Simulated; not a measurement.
## YbNi5: all-electron results

```yaml
crystal:
  lattice:
    - [4.84100, 0.00000, 0.00000]
    - [-2.42050, 4.19243, 0.00000]
    - [0.00000, 0.00000, 3.96500]
  atoms:
    - { symbol: Yb, position: [0.00000, 0.00000, 0.00000] }
    - { symbol: Ni, position: [0.50000, 0.00000, 0.50000] }
    - { symbol: Ni, position: [0.50000, 0.50000, 0.50000] }
    - { symbol: Ni, position: [0.00000, 0.50000, 0.50000] }
    - { symbol: Ni, position: [0.33333, 0.66667, 0.00000] }
    - { symbol: Ni, position: [0.66667, 0.33333, 0.00000] }
```

Atom numbers follow the list: Yb1, Ni2, Ni3, Ni4, Ni5, Ni6.

The cell is COD entry 1523790, as deposited and not checked against the literature; nothing was relaxed.

Where the f shell is localised, expect the real compound to differ from this run without U.

The magnetic state is the one reached from the start moments; no search over orders was made, so it needn't be the ground state.

No spin–orbit coupling, which matters for the heavy atoms here.

Levels of theory: DFT, PBE, all-electron LAPW, scalar-relativistic; DFT, PBE, PAW with the program's default frozen-core files, scalar-relativistic.

For LAPW: a Γ-centred 7×7×8 k mesh, Fermi–Dirac smearing of 0.03 eV, basis error target 1 meV/atom, spin-polarised from start moments Ni2 1.5, Ni3 1.5, Ni4 1.5, Ni5 1.5, Ni6 1.5 μB. PAW takes a cutoff of 420 eV at this cell. The runs share mesh, smearing and spin set-up. Values come from LAPW unless marked.

```json
{"Moments in the spheres": "Yb1 0.31, Ni2 0.45, Ni5 0.39 μB", "Löwdin charges (with 0.91 e of the cell spilling out of the atomic basis, so their sizes and signs hang on that basis)": "Yb1 -0.82, Ni2 0.34, Ni5 0.35 e", "Band gap": "none: bands cross the Fermi level, a metal", "Bader charges (from the PAW run)": "Yb1 +1.41, Ni2 -0.28, Ni5 -0.29 e", "Moment of the cell": "2.25 μB", "Pressure at this cell": "2.00 GPa", "Volume per atom": "13.41 Å³"}
```

(1) Give the computed value. Density of states at the Fermi level (0.2 eV bin).

(2) Predict this quantity. Stress xx, yy, zz (compression positive).

Answers

(1) 12.53 states/eV per cell.

(2) 2.93, 2.93, 0.16 GPa.

Run times: of two timed runs behind this (inputs of 6 atoms), the shorter took 80 s of wall time and the longer 8.6 min, on 2 threads (processor not recorded). The program was a development build.
